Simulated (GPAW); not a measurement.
Input of a GPAW 26.7.0 run:

The input run.py:

```python
from ase import Atoms
from ase.dft.bandgap import bandgap
from ase.io import write
from ase.units import GPa
from gpaw import GPAW, PW, setup_paths

setup_paths.insert(0, '.')

atoms = Atoms(['Se', 'Se', 'Mg', 'Mg'],
              cell=[[4.2214672133, 0.0, 0.0],
                    [-2.1107336067, 3.655897848, 0.0],
                    [0.0, 0.0, 6.81671783]],
              scaled_positions=[[0.3333333333, 0.6666666667, 0.37668776],
                                [0.6666666667, 0.3333333333, 0.87668776],
                                [0.3333333333, 0.6666666667, 0.99831224],
                                [0.6666666667, 0.3333333333, 0.49831224]],
              pbc=True)

calc = GPAW(mode=PW(800),
            xc='PBEsol',
            kpts={'size': (6, 6, 3), 'gamma': True},
            occupations={'name': 'fermi-dirac', 'width': 0.05},
            nbands=28,
            convergence={'density': 1e-05, 'energy': 1e-05},
            maxiter=150,
            txt='gpaw.txt')
atoms.calc = calc
energy = atoms.get_potential_energy()
forces = atoms.get_forces()
stress = atoms.get_stress()
calc.write('gs.gpw')
write('result.traj', atoms)
print(f'Energy: {energy:.6f} eV')
print('Forces (eV/A):')
print(forces.round(4))
print('Stress (GPa):', (stress / GPa).round(3))
print('Fermi level:', round(calc.get_fermi_level(), 4), 'eV')
print(f'Gap: {bandgap(calc)[0]:.4f} eV, direct: {bandgap(calc, direct=True)[0]:.4f} eV')

path = atoms.cell.bandpath('GMKGALHA,LM,KH', npoints=100, eps=1e-4)
bs_calc = calc.fixed_density(kpts=path, symmetry='off', nbands=47,
                             convergence={'bands': 'CBM+6.0', 'eigenstates': 1e-6}, txt='bands.txt')
bs = bs_calc.band_structure()
bs.write('bs.json')
print(f'Gap on the path: {bandgap(bs_calc)[0]:.4f} eV')
```

Potentials or basis: PAW data sets generated in the run's folder for this functional, pw.

Command:

```console
$ gpaw-setup -f PBEsol Mg Se
$ OMP_NUM_THREADS=1 python run.py
```

Task: What does it give for the pressure?

Result: -0.2 GPa.

Task: What does it give for the band gap along the path?

Result: 2.53 eV, direct.

Task: Predict the largest force.

Result: 0.012 eV/Å.

Task: What does it give for the band gap on the k mesh?

Result: 2.53 eV, direct.

Stress tensor (GPa, compression positive):
```
-0.16  0.00  0.00
 0.00 -0.16  0.00
 0.00  0.00 -0.24
```

As with any semilocal functional, this PBEsol gap is likely too small.

Run time: the PBEsol band structure behind this (4 atoms in its input) took 4.8 min on one thread of Intel Xeon at 2.7 GHz. The host was shared with other jobs, which can slow a run.
